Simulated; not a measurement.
A 4-atom cell of NaLuO₂ (R-3m) from a materials database, relaxed with r2SCAN. It is trigonal, R-3m (No. 166); conventional cell a = 3.317 Å, c = 16.439 Å, 13.05 Å³ an atom. Around Na lie 6 O at 2.48 Å; around Lu lie 6 O at 2.24 Å; around O lie 3 Lu at 2.24 Å and 3 Na at 2.48 Å.

4 runs of the program on this cell differ in the functional (and in the settings that go with it). Levels are in eV from each run's valence top; v1 is the last filled band, c1 the first empty one.

Run A, mean stress +1.3 GPa (compression positive):
```
point     v5     v3     v1    c1    c2     c3
    Γ  -2.26  -0.18   0.00  6.31  9.30   9.30
    T  -2.21  -1.27  -0.08  8.09  8.82   9.38
   H₂  -2.47  -1.49  -0.74  8.70  9.34  10.10
```

Run B, mean stress +1.2 GPa (compression positive):
```
point     v5     v3     v1    c1    c2    c3
    Γ  -2.24  -0.17   0.00  5.59  8.54  8.54
    T  -2.18  -1.24  -0.08  7.35  8.06  8.61
   H₂  -2.44  -1.47  -0.72  7.95  8.57  9.33
```

Run C, mean stress -5.8 GPa (compression positive):
```
point     v5     v3     v1    c1    c2    c3
    Γ  -1.81  -0.14   0.00  3.61  6.34  6.34
    T  -1.81  -0.92  -0.06  5.25  6.01  6.41
   H₂  -1.76  -1.39  -0.76  5.83  6.44  7.13
```

Run D, mean stress 0.0 GPa (compression positive):
```
point     v5     v3     v1    c1    c2    c3
    Γ  -1.64  -0.12   0.00  4.42  7.02  7.02
    T  -1.64  -0.79  -0.06  6.06  6.82  7.09
   H₂  -1.59  -1.33  -0.77  6.52  7.14  7.83
```

**Question.** Match the runs to LDA, r2SCAN, HSE06, PBE0.

**Answer.** A is PBE0, B is HSE06, C is LDA, D is r2SCAN. In order of the gap: LDA 3.61, r2SCAN 4.42, HSE06 5.59, PBE0 6.31 eV. The stress vanishes for r2SCAN, which relaxed the cell.

The values are computed, spin-unpolarised, and not measurements.

The runs are scalar-relativistic, without spin-orbit coupling.

The program warns that its thresholds are loose for a hybrid's stress.

Wall time of the runs with 4 atoms in the input: LDA single point, 6.7 s; PBE band structure, 7.6 s; r2SCAN single point, 15 s; PBE relaxation, 26 s; r2SCAN relaxation, 34 s; PBE0 single point, 2.8 min; HSE06 single point, 2.9 min. They ran on 2 threads of Arm Neoverse V1. Launch command: `dft run input.yaml --threads 2 --pin off --max-ram 2211MiB --backend cpu --events-out ev --progress --plain --runs-dir out`. This isn't a like-for-like benchmark. The hosts were shared, and the program was a development build.
